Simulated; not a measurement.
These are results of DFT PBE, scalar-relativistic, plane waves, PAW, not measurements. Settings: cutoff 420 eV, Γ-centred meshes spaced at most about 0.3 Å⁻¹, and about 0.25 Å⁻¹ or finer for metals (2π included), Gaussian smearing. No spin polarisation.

Temperature and zero-point effects are left out.

Compare these two cells of ZrSeS, each relaxed at this level.

A.

```cif
data_structure
_symmetry_space_group_name_H-M 'P-6m2'
_symmetry_Int_Tables_number 187
_cell_length_a 4.7539
_cell_length_b 4.7539
_cell_length_c 3.6428
_cell_angle_alpha 90.000
_cell_angle_beta 90.000
_cell_angle_gamma 120.000
_cell_volume 71.30
loop_
_atom_site_label
_atom_site_type_symbol
_atom_site_symmetry_multiplicity
_atom_site_Wyckoff_symbol
_atom_site_fract_x
_atom_site_fract_y
_atom_site_fract_z
_atom_site_occupancy
Zr1 Zr 1 a 0.00000 0.00000 0.00000 1
Se1 Se 1 e 0.66667 0.33333 0.00000 1
S1 S 1 c 0.33333 0.66667 0.00000 1
```

B.

```cif
data_structure
_symmetry_space_group_name_H-M 'Immm'
_symmetry_Int_Tables_number 71
_cell_length_a 4.8740
_cell_length_b 5.2080
_cell_length_c 6.9595
_cell_angle_alpha 90.000
_cell_angle_beta 90.000
_cell_angle_gamma 90.000
_cell_volume 176.66
loop_
_atom_site_label
_atom_site_type_symbol
_atom_site_symmetry_multiplicity
_atom_site_Wyckoff_symbol
_atom_site_fract_x
_atom_site_fract_y
_atom_site_fract_z
_atom_site_occupancy
Zr1 Zr 2 c 0.00000 0.00000 0.50000 1
Se1 Se 2 b 0.50000 0.00000 0.00000 1
S1 S 2 d 0.50000 0.00000 0.50000 1
```

Question: Which would you expect to be lower, and how large is the difference?

Answer: B is lower, by 147 meV/atom. A has space group P-6m2 (No. 187), 23.8 Å³/atom and no gap on its mesh; B has space group Immm (No. 71), 29.4 Å³/atom and no gap. Counting S or Se atoms around Zr (for each partner element, those within 1.25 times its shortest distance or 1.15 times the sum of covalent radii, where it is the nearest in units of that sum or under 1.3), A has Zr 6 and B has Zr 4. In A, around Zr lie 3 S at 2.74 Å and 3 Se at 2.74 Å; Se is surrounded by 3 S at 2.74 Å and 3 Zr at 2.74 Å; S is surrounded by 3 Se at 2.74 Å and 3 Zr at 2.74 Å. In B, around Zr lie 2 S at 2.44 Å and 2 Se at 2.60 Å; around Se lie 2 Zr at 2.60 Å; around S lie 2 Zr at 2.44 Å. Both come from invented guesses. The lowest form computed isn't among them: it has space group P3m1 (No. 156), 27.5 Å³/atom, is reached from a Materials Project cell and lies 0.93 eV/atom below the best shown.

Weakly bound directions are ill-defined at this level, which has no dispersion term (Immm), and this can change margins and order among such cells. The zero gap of P-6m2, Immm may come from the functional, which often closes small gaps. Cells relaxed within their symmetry can be saddle points. Some structure types and database cells were kept out of the candidates from the start, so a known form may be missing.
